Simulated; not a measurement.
All numbers below come from DFT PBE, scalar-relativistic, plane waves, PAW. All cells share a 420 eV cutoff and Γ-centred k meshes spaced at most about 0.3 Å⁻¹ (about 0.25 or finer for metals, 2π included). No spin polarisation.

All energies are static (0 K, no zero-point motion).

Problem. Which of these relaxed structures of Y₂Al₃Si₂ is the lowest in energy?
A.

```
CELL_PARAMETERS angstrom
3.98067 0.00000 0.00000
0.00000 3.98067 0.00000
0.00000 0.00000 8.64818
ATOMIC_POSITIONS crystal
Y 0.00000 0.00000 0.79304
Y 0.00000 0.00000 0.20696
Al 0.00000 0.50000 0.50000
Al 0.50000 0.00000 0.50000
Al 0.50000 0.50000 0.00000
Si 0.50000 0.50000 0.70054
Si 0.50000 0.50000 0.29946
```

B.

```
CELL_PARAMETERS angstrom
4.43586 0.00000 0.00000
0.00000 2.99683 5.45921
0.00000 -2.99683 5.45921
ATOMIC_POSITIONS crystal
Y 0.00000 0.55237 0.55237
Y 0.50000 0.19545 0.19545
Al 0.00000 0.00722 0.00722
Al 0.50000 0.16556 0.70011
Al 0.50000 0.70011 0.16556
Si 0.00000 0.00662 0.59393
Si 0.00000 0.59393 0.00662
```

C.

```
CELL_PARAMETERS angstrom
5.15839 0.00000 0.00000
2.21703 5.05682 0.00000
1.93940 -0.79108 5.49401
ATOMIC_POSITIONS crystal
Y 0.90403 0.14645 0.00350
Y 0.23602 0.71068 0.42920
Al 0.50438 0.11581 0.55665
Al 0.62566 0.75985 0.87091
Al 0.91425 0.32420 0.50295
Si 0.82395 0.67779 0.22434
Si 0.31022 0.50922 0.90644
```

D.

```
CELL_PARAMETERS angstrom
4.50419 0.00000 0.00000
0.00000 3.95066 4.10597
0.00000 -3.95066 4.10597
ATOMIC_POSITIONS crystal
Y 0.00000 0.14344 0.59794
Y 0.00000 0.59794 0.14344
Al 0.50000 0.85528 0.38565
Al 0.50000 0.88573 0.88573
Al 0.50000 0.38565 0.85528
Si 0.00000 0.64848 0.64848
Si 0.50000 0.33785 0.33785
```

Solution. A. The next of these, B, lies 25 meV/atom higher. Forms: A P4/mmm; B Amm2; C P1; D Amm2. Counting Al or Y atoms around Si (for each partner element, those within 1.25 times its shortest distance or 1.15 times the sum of covalent radii, where it is the nearest in units of that sum or under 1.3; a plus sign parts groups by distance over the sum of covalent radii; a slash parts the counts of unlike sites): A has Si 4+5; B has Si 7; C has Si 7/7+1; D has Si 4+4/4+6. B holds Si–Si pairs (shortest 2.47 Å); C holds Si–Si pairs (shortest 2.39 Å) (bonds between like non-metal atoms; other contacts aren't counted). All come from invented guesses. The lowest form computed isn't among them: it has space group C2/m (No. 12), 19.2 Å³/atom, is reached from a measured cell (COD) and lies 138 meV/atom below the best shown.

For metals, differences of a few meV/atom aren't resolved. Cells relaxed within their symmetry can be saddle points. Some candidate types were left out of the draw beforehand, so a known form may be missing.
